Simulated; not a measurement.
Runs of the program on CoPd. It takes space group R-3m (No. 166, trigonal). Conventional cell: a = 2.692 Å, b = 2.692 Å, c = 12.882 Å, α = 90.00°, β = 90.00°, γ = 120.00°. Pd (site symmetry -3m) has 6 Co at 2.65 Å and 6 Pd at 2.69 Å as nearest neighbours. Co (site symmetry -3m) is surrounded by 6 Pd at 2.65 Å and 6 Co at 2.69 Å. The cell comes from a database or a generator and needn't be the stable form of this composition.

| level | cutoff (eV) | gap on the mesh (eV) | pressure (GPa) | moment (μB) |
| --- | --- | --- | --- | --- |
| r2SCAN0 | 500 | none | 4.3 | 2.09 |
| PBE0 | 420 | none | 5.8 | 2.09 |
| r2SCAN | 500 | none | -1.7 | 2.19 |
| HSE06 | 420 | none | (a) | 2.11 |
| LDA | 420 | none | (b) | (c) |
| PBEsol | 420 | none | -10.5 | 2.03 |

Alike in all rows: task projected density of states; potentials or basis built-in PAW; spin collinear, ferromagnetic start; cell as given; k mesh 7 × 7 × 7; smearing fermi-dirac 0.05 eV; the mesh is coarse, so values aren't converged.

**Question.** Fill in the values left out.

**Answer.** (a) 6.0; (b) -16.8; (c) 1.99.

Caveats: all runs use coarse meshes; the PAW data sets come from PBE, with cores solved anew for the run's functional, which leaves a small shift of forces and pressure; the density of states is complete only up to the lowest level of the last band computed; the magnetic or orbital state may not be the lowest (some runs); the thresholds are loose for stress (some runs).

A k mesh can miss the band edges, and the runs leave out spin-orbit coupling on Pd.

A gap of «none» marks a metal or a gap under the smearing width.

Cost: 6 timed runs behind this (inputs of 2 atoms) needed 7.2 s to 11 min of wall time each (median 3.3 min), on 2 threads of Arm Neoverse V1. Launch command: `dft run input.yaml --threads 2 --pin off --max-ram 5632MiB --backend cpu --events-out ev --progress --plain --runs-dir out`. The hosts were shared, so the times are rough. The program was a development build.
